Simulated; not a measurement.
HgI (started from an entry of an open crystallographic database) (r2SCAN+rVV10 geometry), in the program:

```
Hg I
1.0
    -2.44504    2.44504    5.87636
     2.44504   -2.44504    5.87636
     2.44504    2.44504   -5.87636
Hg I
2 2
Direct
  0.11115 0.11115 0.00000
  0.88885 0.88885 0.00000
  0.34669 0.34669 0.00000
  0.65331 0.65331 0.00000
```

G0W0@r2SCAN with 770 empty bands, a screening cutoff of 180 eV and a 4×4×4 mesh (PAW, contour deformation) gives 2.726 eV over the mesh points, from an r2SCAN gap of 1.866 eV; it sums over 807 bands with 761 plane waves in the screening and a wave cutoff of 500 eV. G0W0 values are finite-basis, finite-mesh values. The values are computed, spin-unpolarised, and not measurements.

Q: Estimate the gap with potentials of the kind norm-conserving, with them a wave cutoff of 1230 eV.

A: 2.729 eV (+0.003 eV), from a Kohn-Sham gap of 1.861 eV.

Q: Estimate the gap with starting point HSE06, with them a wave cutoff of 420 eV.

A: 2.913 eV (+0.187 eV), from a Kohn-Sham gap of 2.345 eV.

Q: Estimate the gap with empty bands 319, screening cutoff 100 eV.

A: 2.725 eV (-0.001 eV), from a Kohn-Sham gap of 1.866 eV.

Q: Estimate the gap with starting point PBE0, with them a wave cutoff of 420 eV.

A: 3.102 eV (+0.376 eV), from a Kohn-Sham gap of 2.996 eV.

Spin-orbit coupling is left out; in compounds of Pb, Bi, Tl or Hg it can lower a gap by up to about 1 eV, split its edges or invert the bands.

The program warns that the k mesh is coarse for exact exchange in some of these runs, so their gaps aren't converged.

With a shallow d shell on the cation, G0W0 converges slowly in bands and cutoff, so these values are in doubt.

Time and hardware: 5 timed runs behind this (inputs of 4 atoms) needed 46 s to 3.1 min of wall time each (median 99 s), on one NVIDIA H100 GPU, with 2 threads of AMD EPYC 7R13 (Zen 3). The hosts were shared with other jobs. The program was a development build.
